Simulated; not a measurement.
Where the states of AgSbTe2 lie

```
Ag Sb Te
1.0
     2.14490    1.23836    7.00533
    -2.14490    1.23836    7.00533
     0.00000   -2.47672    7.00533
Ag Sb Te
1 1 2
Direct
  0.50000 0.50000 0.50000
  0.00000 0.00000 0.00000
  0.24998 0.24998 0.24998
  0.75002 0.75002 0.75002
```

The cell is a measured one (Crystallography Open Database entry 4111784); the temperature and pressure of the measurement aren't taken into account, and nothing was relaxed. Its inner coordinates are ideal values, not refined ones.

Spin–orbit coupling is left out, though it moves levels of the heavy atoms by tenths of an eV or more.

All numbers below come from an electronic-structure code, DFT, PBE, all-electron LAPW, scalar-relativistic.

Settings: a Γ-centred 11×11×11 k mesh, Fermi–Dirac smearing of 0.03 eV, basis error target 0.5 meV/atom, no spin polarisation.

States per eV and cell, averaged over 0.4 eV, from -5.8 to 3.6 eV, with energies (bin centres) from the Fermi level; empty bins are left out. The partial columns, the largest 4 alone, are projections on Löwdin-orthogonalised atomic shells (those that the program's projection atoms carry: the occupied ones and, for some elements, an empty d or f shell; other empty shells have no column), summed over atoms of an element. Weights on diffuse s and p shells depend on that basis and aren't pure angular character.

```tsv
E (eV)	total	Te 5p	Ag 4d	Sb 5p	Ag 5s
-5.7	0.59	0.30	0.09	0.17	0.02
-5.3	2.49	1.29	0.38	0.66	0.11
-4.9	4.56	1.76	1.82	0.78	0.13
-4.5	7.61	1.67	5.20	0.46	0.13
-4.1	10.34	1.08	8.78	0.20	0.09
-3.7	6.49	1.15	4.59	0.46	0.16
-3.3	4.18	1.64	1.46	0.75	0.16
-2.9	2.85	1.32	0.64	0.65	0.09
-2.5	2.78	1.51	0.41	0.59	0.11
-2.1	2.91	1.78	0.30	0.52	0.12
-1.7	2.27	1.57	0.19	0.25	0.07
-1.3	2.90	2.15	0.25	0.22	0.06
-0.9	2.61	1.92	0.25	0.17	0.04
-0.5	1.52	1.05	0.13	0.10	0.02
-0.1	1.03	0.66	0.07	0.10	0.04
0.3	0.55	0.11	0.00	0.23	0.14
0.7	1.61	0.44	0.02	0.66	0.28
1.1	2.54	0.79	0.03	1.06	0.31
1.5	1.78	0.63	0.02	0.83	0.06
1.9	3.31	1.19	0.04	1.52	0.06
2.3	2.37	0.94	0.04	1.00	0.07
2.7	1.52	0.63	0.03	0.62	0.05
3.1	1.17	0.46	0.02	0.43	0.04
3.5	0.81	0.13	0.01	0.08	0.09
```

Where is the centre of the filled Ag 4d states between -14 eV and the top of the filled states?

-4.01 eV from the Fermi level.

Timing: the run behind this (4 atoms in its input) took 3 min of wall time on one thread (processor not recorded). The program was a development build.
